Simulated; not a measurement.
A plane-wave DFT run (scalar-relativistic PAW potentials unless the input names others): input and command.

```yaml
crystal:
  lattice:
    - [5.0832710557, 5.0832710557, 7.0988987441]
    - [5.0832710557, -5.0832710557, -7.0988987441]
    - [-5.0832710557, 5.0832710557, -7.0988987441]
  atoms:
    - { symbol: Si, position: [0.7020352407, 0.6010176204, 0.6010176204] }
    - { symbol: Si, position: [0.7211866153, 0.1105933076, 0.1105933076] }
    - { symbol: Si, position: [0.1998207871, 0.1123413922, 0.6095580188] }
    - { symbol: Si, position: [0.1998207871, 0.5874793949, 0.0902627684] }
    - { symbol: Si, position: [0.5090673585, 0.5247696673, 0.2297573132] }
    - { symbol: Si, position: [0.4880052789, 0.0221389007, 0.7315632142] }
    - { symbol: Si, position: [0.0139110689, 0.0327343831, 0.2375129655] }
    - { symbol: Si, position: [-0.0213419234, 0.4989826678, 0.7116988245] }
    - { symbol: Si, position: [0.5090673585, 0.4842976911, 0.7793100453] }
    - { symbol: Si, position: [0.4880052789, 0.9658663781, 0.2564420646] }
    - { symbol: Si, position: [-0.0213419234, 0.9796754089, 0.7669592521] }
    - { symbol: Si, position: [0.0139110689, 0.4811766857, 0.2763981033] }
    - { symbol: Si, position: [0.2965926047, 0.6448370202, 0.6500488232] }
    - { symbol: Si, position: [0.2965926047, 0.1517555845, 0.1465437815] }
    - { symbol: Si, position: [0.7572568864, 0.1286284432, 0.6286284432] }
    - { symbol: Si, position: [0.8101130563, 0.6550565281, 0.1550565281] }
    - { symbol: O, position: [0.8259715022, 0.7876502638, 0.7151319902] }
    - { symbol: O, position: [0.846180601, 0.2958354262, 0.2283289493] }
    - { symbol: O, position: [0.3420782493, 0.2984969832, 0.7310911435] }
    - { symbol: O, position: [0.310934493, 0.7786818717, 0.1817651551] }
    - { symbol: O, position: [0.1858930094, 0.144991826, 0.2228663841] }
    - { symbol: O, position: [0.1516679431, 0.6064381497, 0.6967242695] }
    - { symbol: O, position: [0.6832904486, 0.6367498883, 0.217737841] }
    - { symbol: O, position: [0.6309894818, 0.1289652739, 0.6836770293] }
    - { symbol: O, position: [0.8259715022, 0.5383212384, 0.610839512] }
    - { symbol: O, position: [0.846180601, 0.0503451748, 0.1178516516] }
    - { symbol: O, position: [0.310934493, 0.0322526213, 0.6291693379] }
    - { symbol: O, position: [0.3420782493, 0.5435812661, 0.1109871058] }
    - { symbol: O, position: [0.4376581243, 0.5996198642, 0.766941553] }
    - { symbol: O, position: [0.4207039061, 0.0845408901, 0.2419420323] }
    - { symbol: O, position: [0.8862596699, 0.0768680568, 0.7549705064] }
    - { symbol: O, position: [0.9432838571, 0.5977793109, 0.2601014381] }
    - { symbol: O, position: [0.1858930094, 0.5409011834, 0.4630266253] }
    - { symbol: O, position: [0.1516679431, 0.0452297934, 0.9549436737] }
    - { symbol: O, position: [0.6309894818, 0.0020242079, 0.4473124525] }
    - { symbol: O, position: [0.6832904486, 0.5465405603, 0.9655526076] }
    - { symbol: O, position: [0.5715584747, 0.4885181506, 0.6579367164] }
    - { symbol: O, position: [0.5929761636, 0.9934306249, 0.167763675] }
    - { symbol: O, position: [0.0467026234, 1.0100424381, 0.6477936693] }
    - { symbol: O, position: [0.0848051412, 0.4836515244, 0.1624688888] }
    - { symbol: O, position: [0.4376581243, 0.3380382601, 0.1707165713] }
    - { symbol: O, position: [0.4207039061, 0.836163016, 0.6787618738] }
    - { symbol: O, position: [0.9432838571, 0.8455045462, 0.183182419] }
    - { symbol: O, position: [0.8862596699, 0.3093916131, 0.6312891635] }
    - { symbol: O, position: [0.5715584747, 0.5830403241, 0.4136217583] }
    - { symbol: O, position: [0.5929761636, 0.0995455387, 0.9252124887] }
    - { symbol: O, position: [0.0848051412, 0.1011536168, 0.4223362524] }
    - { symbol: O, position: [0.0467026234, 0.5366601853, 0.8989089541] }
    - { symbol: Cu, position: [0.2403904744, 0.8701952372, 0.8701952372], spin: 3.0 }
  host:
    lattice:
      - [5.0832710557, 0.0, 0.0]
      - [0.0, 5.0832710557, 0.0]
      - [0.0, 0.0, 7.0988987441]
    atoms:
      - { symbol: Si, position: [0.7060628816, 0.7060628816, 0.5] }
      - { symbol: Si, position: [0.7939371184, 0.2060628816, 0.75] }
      - { symbol: Si, position: [0.2060628816, 0.7939371184, 0.25] }
      - { symbol: Si, position: [0.2939371184, 0.2939371184, 0.0] }
      - { symbol: O, position: [0.9063931382, 0.7588500266, 0.3257041561] }
      - { symbol: O, position: [0.0936068618, 0.2411499734, 0.8257041561] }
      - { symbol: O, position: [0.7588500266, 0.9063931382, 0.6742958439] }
      - { symbol: O, position: [0.2588500266, 0.5936068618, 0.0757041561] }
      - { symbol: O, position: [0.2411499734, 0.0936068618, 0.1742958439] }
      - { symbol: O, position: [0.4063931382, 0.7411499734, 0.4242958439] }
      - { symbol: O, position: [0.5936068618, 0.2588500266, 0.9242958439] }
      - { symbol: O, position: [0.7411499734, 0.4063931382, 0.5757041561] }
basis:
  ecutwfc: 420
  xc_grid: 2
kpoints:
  mp_grid: { grid: [2, 2, 2], shift: [0.5, 0.5, 0.5] }
hamiltonian:
  xc: pbe
scf:
  occupations: { method: gaussian, width: 0.01 }
  max_iter: 80
output:
  forces: true
  eigenvalues: true
magnetization:
  spin_polarize: true
relax:
  adjacent_minimum: "off"
  f_tol: 0.025
  max_steps: 45
```

```bash
dft run input.yaml --threads 4 --pin off --max-ram 10240MiB --backend cpu --events-out ev --progress --plain --runs-dir out
```

Question: What will the program do with this input?

Answer: The program refuses it, because of a misspelt key (the key magnetization.spin_polarized typed as spin_polarize). With the key spelt rightly it is accepted.

Abridged log:
```
Error: YAML parse error: error: line 88 column 3: unknown field `spin_polarize`, expected one of spin_polarized, noncollinear, spin_orbit, initial_magnetization, per_species, retry_lost_moments, magnetic_field, spin_locking, spin_spiral
  --> <input>:88:3
   |
86 |   eigenvalues: true
87 | magnetization:
88 |   spin_polarize: true
   |   ^ unknown field `spin_polarize`, expected one of spin_polarized, noncollinear, spin_orbit, initial_magnetization, per_species, retry_lost_moments, magnetic_field, spin_locking, spin_spiral
89 | relax:
90 |   adjacent_minimum: "off"
   |
```